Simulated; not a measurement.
CrNi (R-3m); total moment held at 0.59 μB.

```yaml
crystal:
  lattice:
    - [1.24449, 0.71851, 4.14780]
    - [-1.24449, 0.71851, 4.14780]
    - [0.00000, -1.43702, 4.14780]
  atoms:
    - { symbol: Cr, position: [0.00000, 0.00000, 0.00000] }
    - { symbol: Ni, position: [0.50000, 0.50000, 0.50000] }
```

Geometry: a structure from the Materials Project; nothing is relaxed.

Functional, mesh and filling: r²SCAN, 15×15×15 k mesh, Fermi–Dirac smearing of 0.05 eV. LAPW is all-electron LAPW. Site moments are integrated in spheres about the atoms. Start moments (μB): Cr1 0.337, Ni2 0.253.

The self-consistent cycle went as follows.

```tsv
iteration	Harris–Foulkes energy less the last (meV)	density residual (eV)	M (μB)	∫|m| (μB)
1	-4727.320	1.5e+01	0.5900	0.5900
2	-10512.892	1.0e+02	0.5900	0.5900
3	-1022.002	5.3e+00	0.5900	0.5908
4	-24.090	4.5e-01	0.5900	0.5990
5	-80.726	8.5e-01	0.5900	0.6274
6	5.263	4.1e-03	0.5900	0.6285
7	0.857	1.5e-02	0.5900	0.6336
8	0.130	1.4e-03	0.5900	0.6325
9	0.078	3.1e-04	0.5900	0.6326
10	-0.028	5.4e-04	0.5900	0.6331
11	-0.064	5.3e-04	0.5900	0.6348
12	0.000	5.0e-06	0.5900	0.6348
13	0.000	1.8e-06	0.5900	0.6351
14	0.000	4.3e-09	0.5900	0.6351
15	0.000	1.3e-09	0.5900	0.6352
16	0.000	2.5e-10	0.5900	0.6352
```

Site moments (μB): Cr1 0.36, Ni2 0.23. Cell moment 0.59 μB.

The runs typed with the search for lower states off end where their start leads. r²SCAN is known to give itinerant transition metals moments and polarisation energies that are too large. None of this fixes the real material's magnetic order: only patterns that fit the cell were computed, at zero temperature, with a functional that can overstate moments.

Time and hardware: the run behind this (2 atoms in its input) took 2.8 min on one thread of Arm Neoverse V2, with a peak memory of 1.4 GiB. Command: `dft run input.yaml --threads 1 --pin off --max-ram 3072MiB --backend cpu --events-out ev --progress --plain --runs-dir out`. The host was shared, and the program was a development build.
